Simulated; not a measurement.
# Ga₂AsP: how the energy converges with the cutoff

Ga₂AsP, P1, a = 6.915 Å, b = 6.866 Å, c = 6.766 Å, α, β, γ = 33.6°, 33.5°, 32.7°. The program: PBE, PAW, cutoff varied, Γ-centred 8×8×8 mesh on 4 atoms, Gaussian smearing 0.02 eV; no spin polarisation. Single points at one geometry with displaced atoms, the cutoff alone changed; ΔE is the energy at zero smearing over the run at 600 eV. The runs up to 350 eV lie under the cutoff recommended for these PAW datasets.

| cutoff (eV) | ΔE (meV/atom) |
| --- | --- |
| 200 | 5420.74 |
| 250 | 846.56 |
| 300 | 85.18 |
| 350 | 7.32 |
| 420 | ? |

**Question.** Assume ΔE falls exponentially with the cutoff, fit y = ln ΔE against x, the cutoff in eV, to the other rows, and predict the missing value.

**Answer.** y = 8.598, 6.741, 4.445, 1.991. Means x = 275.0, y = 5.4437; Σ(Δx)² = 12500, ΣΔxΔy = -552.9; the slope is their ratio. y = 17.61 − 0.04423 x, a factor of ten per 52 eV. At 420 eV this gives ΔE = 0.38 meV/atom. The run gave 1.10, a ratio of 0.35. Between neighbouring rows the decay runs from a factor of ten per 47 eV to one per 85 eV, so one exponential is only a rough guide. The fast fall gives way to a slow tail, so a fit to low cutoffs promises convergence too early.

8 further runs of this set didn't finish or converge.

Cost: 6 of the runs behind this (PBE single point; inputs of 4 atoms) took 7.2 to 28 s of wall time each (median 11 s), on one thread of AMD EPYC 9R45 (Zen 5). Launch command: `dft run input.yaml --threads 1 --pin off --max-ram 2560MiB --backend cpu --events-out ev --progress --plain --runs-dir out`. The hosts were shared, so the times are rough. The program was a development build.
